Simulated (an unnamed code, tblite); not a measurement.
## A script for TlBr (GFN1-xTB)

These are simulated results from tblite 0.8.0, not measurements. The cell began as a database structure and was relaxed with r2SCAN+rVV10 in plane waves (unnamed code). All runs are without spin polarisation.

Space group Fm-3m (No. 225), cubic; conventional cell a = 6.603 Å, 35.99 Å³ an atom. Around Tl lie 6 Br at 3.30 Å; around Br lie 6 Tl at 3.30 Å.

tblite solves periodic systems at the zone centre alone, so the script builds a cluster of 2×2×2 conventional cells (64 atoms), which folds in a coarse mesh of k points.

run.py reads:

```python
import json
from ase import Atoms
from ase.build import make_supercell
from ase.units import Bohr, GPa, Hartree
from tblite.interface import Calculator

atoms = Atoms(['Tl', 'Br'],
              cell=[[0.0, 3.30169004, 3.30169004], [3.30169004, 0.0, 3.30169004], [3.30169004, 3.30169004, 0.0]],
              scaled_positions=[[0.0, 0.0, 0.0], [0.5, 0.5, 0.5]],
              pbc=True)
cluster = make_supercell(atoms, [[-2, 2, 2], [2, -2, 2], [2, 2, -2]])
calc = Calculator('GFN1-xTB', cluster.numbers, cluster.positions / Bohr, lattice=cluster.cell[:] / Bohr, periodic=cluster.pbc)
calc.set('temperature', 0.02 / Hartree)
calc.set('max-iter', 150)
res = calc.singlepoint()
levels = res.get('orbital-energies') * Hartree
nv = round(res.get('orbital-occupations').sum() / 2)
cells = len(cluster) // len(atoms)
out = {'energy_per_cell': res.get('energy') * Hartree / cells, 'homo': levels[nv - 1], 'lumo': levels[nv],
       'stress': (-res.get('virial') * Hartree / cluster.get_volume() / GPa).tolist(), 'charges': res.get('charges')[:len(atoms)].tolist(), 'electrons': 2 * nv / cells}
json.dump(out, open('results.json', 'w'))
for key, value in out.items():
    print(key, value)
```

Command: `python run.py`.

The log:

```
------------------------------------------------------------
  cycle        total energy    energy error   density error
------------------------------------------------------------
      1     -160.3598576682  -1.6000795E+02   3.9095328E-01
      2     -139.2712651556   2.1088593E+01   8.1888623E-01
      3     -164.9501043303  -2.5678839E+01   1.8228825E-01
      4     -166.0448115770  -1.0947072E+00   4.7500396E-02
      5     -166.0940972120  -4.9285635E-02   3.7088983E-03
      6     -166.0916559302   2.4412819E-03   8.5743741E-03
      7     -166.0940664009  -2.4104708E-03   2.6084670E-03
      8     -166.0942872622  -2.2086129E-04   3.3266218E-04
      9     -166.0942906425  -3.3803150E-06   3.2342445E-05
     10     -166.0942906427  -1.5688784E-10   2.0107082E-05
     11     -166.0942906575  -1.4856681E-08   8.8227559E-06
------------------------------------------------------------

energy_per_cell -141.23924561018293
homo -10.62029500923059
lumo -9.148904291036839
stress [[-0.817185518152191, 2.0287069144226224e-15, 3.5443466679799526e-16], [2.0334764100204803e-15, -0.8171855181521865, -7.831816096419926e-16], [3.520966672350419e-16, -7.811180897696736e-16, -0.8171855181521873]]
charges [0.17094534294326014, -0.1709282026074562]
electrons 10.0
```

The cycle table is in hartree for the whole cluster, and the lines after it are in eV (the energy for one cell). The printed stress is in GPa and positive in compression, and the pressure is its mean diagonal.

GFN1-xTB gives a gap of 1.47 eV. On the same cell, plane-wave PBE (unnamed code, 6×6×6 k points and the special points) gives a gap of 2.04 eV and r2SCAN a gap of 2.37 eV; on shared hosts these took about 1.7 and 4.4 core-seconds on the 2-atom cell. Spin-orbit coupling, left out in all these runs, can cut or reorder the gap by tenths of an eV, up to about 1 eV with Pb or Bi. xTB was fitted to molecules, so gaps, charges and pressures of solids can be far off, and the gap also depends on the size of the cluster.

The same script was run on cells scaled at fixed shape and fractional coordinates:

```
volume (Å³/atom)  energy (meV/atom)  pressure (GPa, positive in compression)  gap (eV)
           31.67               56.8                                     5.94      1.29
           33.83                5.6                                     1.90      1.41
           35.99                0.0                                    -0.82      1.47
           38.15               17.8                                    -1.93      1.50
           40.31               62.4                                    -4.30      1.50
```

The pressure crosses zero near 35.3 Å³/atom, but the curve is too rough for a fit.

xTB was fitted mostly to molecules, and a small cluster samples few k points, so gaps, pressures and kinks along a curve can be far from a solid's.

Spin-orbit coupling is left out; in compounds of Pb, Bi, Tl or Hg it can lower a gap by up to about 1 eV, split its edges or invert the bands.
